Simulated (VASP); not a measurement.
This VASP 6.6.1 run on Al needs a look.

The input INCAR:

```
  ALGO = Normal
  EDIFF = 1E-7
  EDIFFG = -0.01
  ENCUT = 220
  IBRION = 2
  ISIF = 3
  ISMEAR = -1
  LASPH = T
  LCHARG = F
  LMIXTAU = T
  LREAL = F
  LWAVE = F
  METAGGA = SCAN
  NELM = 56
  NSW = 30
  PREC = Normal
  SIGMA = 0.05
```

File KPOINTS:

```
k-points
0
Gamma
  11 11 11
```

The input POSCAR:

```
Al
1.0
    0.0000000000      2.0248050000      2.0248050000
    2.0248050000      0.0000000000      2.0248050000
    2.0248050000      2.0248050000      0.0000000000
Al
1
Direct
    0.0000000000      0.0000000000      0.0000000000
```

Potentials or basis: VASP PAW PBE potentials, release 64 (Al).

Launch:

```bash
$ cat potpaw_PBE.64/Al/POTCAR > POTCAR
$ mpirun -np 1 vasp_std > vasp.out
```

OUTCAR:

```text
EDIFF = 1E-7
   EDIFFG = -0.01
   ENCUT = 220
   IBRION = 2
   ISIF = 3
   ISMEAR = -1
   LASPH = T
   LREAL = F
   METAGGA = SCAN
   NELM = 56
   NSW = 30
   PREC = Normal

 ion  position               nearest neighbor table
   1  0.000  0.000  0.000-

  LATTYP: Found a face centered cubic cell.
 ALAT       =     4.0496100000

  Lattice vectors:

 A1 = (   0.0000000000,   2.0248050000,   2.0248050000)
 A2 = (   2.0248050000,   0.0000000000,   2.0248050000)
 A3 = (   2.0248050000,   2.0248050000,   0.0000000000)

Analysis of symmetry for initial positions (statically):
=====================================================================
 Subroutine PRICEL returns:
 Original cell was already a primitive cell.
[... 244 lines left out ...]
[... 1 line left out ...]
  ext. energy  EPLUGINS =         0.00000000
  ---------------------------------------------------
  free energy    TOTEN  =        -7.73975061 eV

  energy without entropy =       -7.73638456  energy(sigma->0) =       -7.73806758

 E-fermi :   8.2681     XC(G=0): -10.6536

 val. band max:        8.1956970658   @ k =  -0.4545   0.3636   0.0000
 cond. band min:       8.3187757740   @ k =   0.4545   0.1818   0.0909
[... 1 line left out ...]
 Fermi energy:         8.2680865114

[... 192 lines left out ...]
 [... further k-points ...]

------------------------ aborting loop because EDIFF is reached ----------------------------------------

  FORCE on cell =-STRESS in cart. coord.  units (eV):
  Direction    XX          YY          ZZ          XY          YZ          ZX
  --------------------------------------------------------------------------------------
  -------------------------------------------------------------------------------------
  Total        0.0008609      0.0008609      0.0008609      0.0000000      0.0000000     -0.0000000
  in kB        0.0857016      0.0857016      0.0857016      0.0000000      0.0000000     -0.0000000
  external PRESSURE =       0.0857016 kB  Pullay stress =       0.0000000 kB
[... 16 lines left out ...]
  FREE ENERGIE OF THE ION-ELECTRON SYSTEM (eV)
  ---------------------------------------------------
  free  energy   TOTEN  =        -7.7397506081 eV

  energy  without entropy=       -7.7363845574  energy(sigma->0) =       -7.73806758

 reached required accuracy - stopping structural energy minimisation
```

On the terminal:

```text
POSCAR found type information on POSCAR Al
[... 26 lines left out ...]
 search vector abs. value=  0.107E-06
 reached required accuracy - stopping structural energy minimisation
```

Problem. Diagnose the run.

Solution. The calculation finished and met its thresholds. The input holds a flaw that was put in on purpose: cell relaxed at a low cutoff (ENCUT = 220; PREC = Normal). The program doesn't stop on it, so the numbers can't be trusted though the run ends normally.

Timing: of two timed runs behind this (SCAN cell relaxation), the shorter took 12 s of wall time and the longer 49 s, on one MPI rank of Intel Xeon Platinum 8488C (Sapphire Rapids). The hosts were shared with other jobs, which can slow a run.
